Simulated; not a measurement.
Runs of the program on MgAl2C2. The structure is trigonal, space group P-3m1 (No. 164). The conventional cell has a = 3.377 Å, b = 3.377 Å, c = 5.817 Å, α = 90.00°, β = 90.00°, γ = 120.00°. Al (site symmetry 3m) is surrounded by 4 C at 2.06 to 2.08 Å. Mg (site symmetry -3m) is surrounded by 6 C at 2.49 Å. C (site symmetry 3m) is surrounded by 4 Al at 2.06 to 2.08 Å.

```tsv
task	level	cell	k mesh	cutoff (eV)	smearing	points for each segment of the path	gap on the mesh (eV)	pressure (GPa)	relaxed volume (Å³/atom)	largest force (eV/Å)
relaxation of cell and atoms	r2SCAN+D3(BJ)	relaxed	9 × 9 × 5	500	fermi-dirac 0.05 eV	-	2.23	0.0	11.23	-
relaxation of cell and atoms	r2SCAN+rVV10	relaxed	9 × 9 × 5	500	fermi-dirac 0.05 eV	-	2.20	0.0	11.35	-
relaxation of cell and atoms	r2SCAN+D4	relaxed	9 × 9 × 5	500	fermi-dirac 0.05 eV	-	2.23	0.0	11.30	-
band structure	r2SCAN	as given	7 × 7 × 4	500	fermi-dirac 0.05 eV	14	2.06	0.5	-	3.12
relaxation of cell and atoms	PBEsol	relaxed	7 × 7 × 4	420	fermi-dirac 0.05 eV	-	1.77	0.0	11.40	-
relaxation of cell and atoms	PBEsol+D4	relaxed	7 × 7 × 4	420	fermi-dirac 0.05 eV	-	1.76	0.0	11.23	-
band structure	BLYP	as given	7 × 7 × 4	420	fermi-dirac 0.05 eV	14	(c)	5.1	-	3.12
relaxation of cell and atoms	LDA	relaxed	9 × 9 × 5	420	fermi-dirac 0.05 eV	-	(a)	0.0	11.07	-
relaxation of cell and atoms	PBEsol+D3(BJ)	relaxed	7 × 7 × 4	420	fermi-dirac 0.05 eV	-	1.76	0.0	(d)	-
band structure	LDA	as given	7 × 7 × 4	420	fermi-dirac 0.05 eV	14	1.64	-3.6	-	2.99
single point	PBEsol	as given	9 × 9 × 5	420	gaussian 0.05 eV	-	1.57	(b)	-	3.04
relaxation of cell and atoms	PBEsol	relaxed	9 × 9 × 5	420	fermi-dirac 0.05 eV	-	1.76	0.0	11.40	-
```

Alike in all rows: potentials or basis built-in PAW; no spin polarisation.

Problem. Fill in the values left out.

Solution. (a) 1.85; (b) 0.6; (c) 1.95; (d) 11.08.

Caveats: the PAW data sets come from PBE, with cores solved anew for the run's functional, which leaves a small shift of forces and pressure; odd divisions of the mesh miss points on the zone boundary, where band edges often lie, so the gap on the mesh can be too wide (some runs); the plane-wave basis is chosen anew once the cell has moved, so the energies of steps on either side of that aren't comparable (some runs); forces of over 1 eV/Å show positions far from the minimum, so gaps and moduli don't describe the material at rest (some runs); the k mesh misses the band edges, so the gap on the mesh is wider than the one along the path (some runs); the potentials were made for another functional, which shifts forces and pressure (some runs).

Not every run made on this cell is shown here.

Run times: 12 timed runs behind this (inputs of 5 atoms) needed 2.9 to 46 s of wall time each (median 14 s), on 1 to 2 threads of various Arm Neoverse and Intel Xeon processors. For example: PBEsol single point, 2.9 s on one thread; LDA band structure, 3.9 s on 2 threads; PBEsol cell relaxation (2 runs), 11 to 14 s each on 2 threads; PBEsol+D3(BJ) cell relaxation, 14 s on 2 threads; LDA cell relaxation, 19 s on 2 threads; r2SCAN+D3(BJ) cell relaxation, 45 s on 2 threads. Launch command of the longest: `dft run input.yaml --threads 2 --pin off --max-ram 5632MiB --backend cpu --events-out ev --progress --plain --runs-dir out`. The times give a sense of scale, and aren't a controlled comparison. The hosts were shared, so the times are rough. The program was a development build.
